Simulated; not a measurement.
Level of theory: DFT PBE, scalar-relativistic, plane waves, PAW, and for the lanthanide a 4f-in-core norm-conserving potential. All cells share a 630 eV cutoff and Γ-centred k meshes spaced about 0.3 Å⁻¹ or finer (0.25 for metals, 2π included). No spin polarisation in the final relaxations.

Temperature and zero-point effects are left out. All come from trial cells, and lower structures may exist.

Task: Which of these relaxed structures of DyAg is the lowest in energy?
A.

```
CELL_PARAMETERS angstrom
3.62735 0.00000 0.00000
0.00000 3.62735 0.00000
0.00000 0.00000 3.62735
ATOMIC_POSITIONS crystal
Dy 0.00000 0.00000 0.00000
Ag 0.50000 0.50000 0.50000
```

B.

```
CELL_PARAMETERS angstrom
5.04347 0.00000 0.00000
-2.52173 4.36777 0.00000
0.00000 0.00000 8.94038
ATOMIC_POSITIONS crystal
Dy 0.00000 0.00000 0.00000
Dy 0.00000 0.00000 0.50000
Dy 0.33333 0.66667 0.25000
Dy 0.66667 0.33333 0.75000
Ag 0.33333 0.66667 0.59035
Ag 0.66667 0.33333 0.09035
Ag 0.66667 0.33333 0.40965
Ag 0.33333 0.66667 0.90965
```

C.

```
CELL_PARAMETERS angstrom
3.85205 0.00000 0.00000
-1.92602 3.33597 0.00000
0.00000 0.00000 4.09691
ATOMIC_POSITIONS crystal
Dy 0.00000 0.00000 0.50000
Ag 0.66667 0.33333 0.00000
```

Result: A. It has the caesium chloride type, space group Pm-3m (No. 221); the next, B, with space group P6_3/mmc (No. 194), lies 73 meV/atom higher. Counting all near atoms (those within 1.25 times the shortest distance at each site; a plus sign parts nearer from farther groups; a slash parts the counts of unlike sites), the lowest has Dy 8+6, Ag 8+6 and the next has Dy 6+6/8+6, Ag 11.

Cells relaxed within their symmetry can be saddle points. The Pm-3m cell has the structure into which a cell as deposited in COD relaxes. Some candidate types were left out of the draw beforehand, so a known form may be missing.

The lanthanide is trivalent by construction, without f bands, f moments or other valences.

Run times: 8 of the runs behind this (PBE cell relaxation; inputs of 2 to 8 atoms) took 2.2 to 43 s of wall time each (median 15 s), on one thread of AMD EPYC 9R45 (Zen 5). Launch command: `dft run input.yaml --threads 1 --pin off --max-ram 2816MiB --backend cpu --events-out ev --progress --plain --runs-dir out`. The hosts were shared, so the times are rough. The program was a development build.
